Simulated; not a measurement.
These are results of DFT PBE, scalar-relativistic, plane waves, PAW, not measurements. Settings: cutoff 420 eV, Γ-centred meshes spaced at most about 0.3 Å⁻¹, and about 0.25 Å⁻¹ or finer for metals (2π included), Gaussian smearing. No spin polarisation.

Temperature and zero-point effects are left out.

Two forms of SnO were relaxed alike.

A.

```cif
data_structure
_symmetry_space_group_name_H-M 'P-6m2'
_symmetry_Int_Tables_number 187
_cell_length_a 3.7848
_cell_length_b 3.7848
_cell_length_c 3.0563
_cell_angle_alpha 90.000
_cell_angle_beta 90.000
_cell_angle_gamma 120.000
_cell_volume 37.92
loop_
_atom_site_label
_atom_site_type_symbol
_atom_site_symmetry_multiplicity
_atom_site_Wyckoff_symbol
_atom_site_fract_x
_atom_site_fract_y
_atom_site_fract_z
_atom_site_occupancy
Sn1 Sn 1 b 0.00000 0.00000 0.50000 1
O1 O 1 d 0.33333 0.66667 0.50000 1
```

B.

```cif
data_structure
_symmetry_space_group_name_H-M 'F-43m'
_symmetry_Int_Tables_number 216
_cell_length_a 5.4786
_cell_length_b 5.4786
_cell_length_c 5.4786
_cell_angle_alpha 90.000
_cell_angle_beta 90.000
_cell_angle_gamma 90.000
_cell_volume 164.44
loop_
_atom_site_label
_atom_site_type_symbol
_atom_site_symmetry_multiplicity
_atom_site_Wyckoff_symbol
_atom_site_fract_x
_atom_site_fract_y
_atom_site_fract_z
_atom_site_occupancy
Sn1 Sn 4 c 0.25000 0.25000 0.25000 1
O1 O 4 a 0.00000 0.00000 0.00000 1
```

Question: Which would you expect to be lower, and how large is the difference?

Answer: A is lower, by 63 meV/atom. A has space group P-6m2 (No. 187), 19.0 Å³/atom and no gap on its mesh; B has the zinc blende type, space group F-43m (No. 216), 20.6 Å³/atom and no gap. Counting O atoms around Sn (those within 1.25 times the shortest such distance or 1.15 times the sum of covalent radii, 1.27 where that leaves under three), A has Sn 3 and B has Sn 4. The denser one is the lower, and pressure would at first widen the difference. Both come from invented guesses. The lowest form computed isn't among them: it has the litharge type, space group P4/nmm (No. 129), 19.0 Å³/atom, is reached from a cell as deposited in COD and lies 0.40 eV/atom below the best shown.

The zero gap of P-6m2, F-43m may come from the functional, which often closes small gaps. Cells relaxed within their symmetry can be saddle points. Some structure types and database cells were kept out of the candidates from the start, so a known form may be missing.
